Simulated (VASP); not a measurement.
Here is a VASP 6.6.1 calculation.

The input INCAR:

```
ALGO = Normal
EDIFF = 1E-6
EDIFFG = -0.02
ENCUT = 600
GGA = RE
IBRION = 2
ISIF = 3
ISMEAR = -1
LASPH = T
LCHARG = F
LREAL = F
LWAVE = F
NELM = 80
NSW = 60
PREC = Accurate
SIGMA = 0.05
```

File KPOINTS:

```
k-points
0
Gamma
  7 7 4
```

The input POSCAR:

```
InAs
1.0
    4.3113997005      0.0000000000      0.0000000000
   -2.1556998503      3.7337816665      0.0000000000
    0.0000000000      0.0000000000      7.0887855800
In As
2 2
Direct
    0.3333333333      0.6666666667      0.0005881400
    0.6666666667      0.3333333333      0.5005881400
    0.3333333333      0.6666666667      0.3749118600
    0.6666666667      0.3333333333      0.8749118600
```

Potentials or basis: VASP PAW PBE potentials, release 64 (In_d, As).

Launch:

```console
$ cat potpaw_PBE.64/In_d/POTCAR potpaw_PBE.64/As/POTCAR > POTCAR
$ mpirun -np 1 vasp_std > vasp.out
```

Problem. Estimate the band gap on the k mesh.

Solution. None (metal or under the smearing width).

Problem. Estimate the relaxed cell.

Solution. a = 4.402 Å, b = 4.402 Å, c = 7.234 Å, α = 90.00°, β = 90.00°, γ = 120.00°.

Problem. Estimate the relaxed volume.

Solution. 30.35 Å³/atom.

Problem. What does it give for the space group after relaxing (to 0.05 Å)?

Solution. P6_3mc (No. 186).

Final structure:
```
CELL_PARAMETERS angstrom
4.40202 0.00000 0.00000
-2.20101 3.81226 0.00000
0.00000 0.00000 7.23378
ATOMIC_POSITIONS crystal
In 0.33333 0.66667 0.00064
In 0.66667 0.33333 0.50064
As 0.33333 0.66667 0.37486
As 0.66667 0.33333 0.87486
```

Caveat: the PAW data sets were made with another functional, which shifts forces and pressure a little; this crystal is a semiconductor, whose small gap the functional closes, so the metal is an error of the method.

Time and hardware: the revPBE cell relaxation behind this (4 atoms in its input) took 4.6 min on one MPI rank of Intel Xeon Platinum 8175M (Skylake/Cascade Lake). The host was shared, so the time is rough.
